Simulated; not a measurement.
## SbS: equation of state with PBEsol

The system is SbS, a slab with vacuum.

```
Sb S
1.0
     3.86944    0.00000    0.00000
     0.05082    5.00763    0.00000
     0.37268    1.09611   10.29758
Sb S
2 2
Direct
  0.73093 0.19237 0.57869
  0.26907 0.80763 0.42131
  0.23851 0.57549 0.63834
  0.76149 0.42451 0.36166
```

| Quantity | Value |
| --- | --- |
| Program | unnamed code |
| Task | equation of state |
| Functional | PBEsol |
| Potentials or basis | all-electron LAPW, scalar-relativistic |
| Basis error allowed | 0.001 eV/atom |
| k mesh | 7 × 6 × 3 |
| Occupations | fermi-dirac, width 0.05 eV |
| Spin | no spin polarisation |

| Quantity | Value |
| --- | --- |
| Equilibrium volume | 47.83 Å³/atom |
| Bulk modulus at fixed shape and positions | 33 GPa |
| Pressure derivative of the bulk modulus | 4.3 |

Energy against volume, from the lowest point:
| volume (Å³/atom) | energy (meV/atom) |
| --- | --- |
| 46.890 | 1.96 |
| 47.888 | 0.00 |
| 48.886 | 2.34 |
| 49.883 | 8.53 |
| 50.881 | 18.16 |
| 51.879 | 30.88 |
| 52.876 | 46.36 |

All runs of the series together: 5.7 min on 2 threads of Arm Neoverse V2, with other jobs on the host.

Caveat: the cell was scaled at fixed shape and fractional positions, which overstates the stiffness of a crystal with free parameters, most of all of layers and chains. The run has no spin-orbit coupling, so splittings on Sb are missing.
